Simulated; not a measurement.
SiNi$_{2}$O$_{4}$: which magnetic order is lowest?

```
Si Ni O
1.0
     0.00000    4.04300    4.04300
     4.04300    0.00000    4.04300
     4.04300    4.04300    0.00000
Si Ni O
2 4 8
Direct
  0.00000 0.00000 0.00000
  0.25000 0.25000 0.25000
  0.62500 0.62500 0.62500
  0.12500 0.62500 0.62500
  0.62500 0.62500 0.12500
  0.62500 0.12500 0.62500
  0.36750 0.36750 0.36750
  0.35250 0.88250 0.88250
  0.36750 0.36750 0.89750
  0.88250 0.35250 0.88250
  0.89750 0.36750 0.36750
  0.88250 0.88250 0.88250
  0.36750 0.89750 0.36750
  0.88250 0.88250 0.35250
```

Method: PBE, PAW datasets, plane waves to 420 eV, 6×6×6 Γ-centred mesh, fermi-dirac occupations of width 0.050 eV. The atoms are fixed and numbered as listed; spin is collinear, without spin-orbit coupling.

The cycle has several fixed points for this cell. Moments (μB):

```
state   Ni3   Ni4    Ni5    Ni6  other atoms together  size of the net moment a cell
    A  1.57  1.57  -1.57  -1.57                  0.00                           0.00
    B  0.00  0.00   0.00   0.00                  0.00                           0.00
    C  1.57  1.57   1.57   1.57                  1.30                           8.00
    D  1.57  1.57   1.57  -1.58                  0.65                           4.00
```

Site moments are taken in small spheres that don't touch (radius about 0.4 of the atom's shortest bond), so those of the magnetic atoms read low, and they needn't add up to the net moment. State B was run without spin polarisation.

Q: What is the order in energy at zero smearing?

A: State C (parallel moments) is lowest; D (antiparallel, not compensated) lies 3.3 meV above it, A (antiparallel, compensated) lies 4.4 meV above it, B (without moments) lies 238 meV above it, all counted an atom of the cell.

Q: Compare the parallel order C with the antiparallel order A.

A: Between C and A the moments keep their size (1.57 against 1.57 μB in the mean), so the difference mostly measures the exchange between the flipped sites: the parallel order gains 16 meV for each Ni atom. The nearest flipped pair stands 2.86 Å apart. Flipped pairs are linked through O; the widest Ni–O–Ni angle among the nearer links is 87°, at 2.86 Å between the metal atoms. Links near a right angle give weak superexchange that is often ferromagnetic, which fits.

Q: How much does the cell gain by forming moments?

A: 238 meV an atom of the cell, or 833 meV for each Ni atom, against state B, which has none. A run without spin would miss this and give wrong energies and forces. That state isn't the paramagnet, which keeps its moments, so this is no ordering energy.

Of 3 runs begun from atoms with typed moments, each in a different pattern, 1 ended in state C: one start isn't enough to call a state the ground state.

The cell is that of a Crystallography Open Database entry, unchanged.

Caveats: only orders that fit this cell and collinear spins were tried, so the true order may need a larger cell or canted moments; atoms and cell are not relaxed, and each state would relax in its own way; semilocal functionals without U often misplace the states of 3d oxides, halides and chalcogenides; the k mesh is coarse, so differences of a few meV are uncertain where a state is a metal; one start a pattern, so a lower state of the same pattern may exist; the nearest magnetic atoms form triangles, which frustrates antiparallel coupling, so the true order may be non-collinear or need another cell; the atoms stand off equilibrium, with forces up to 0.8 eV/Å.
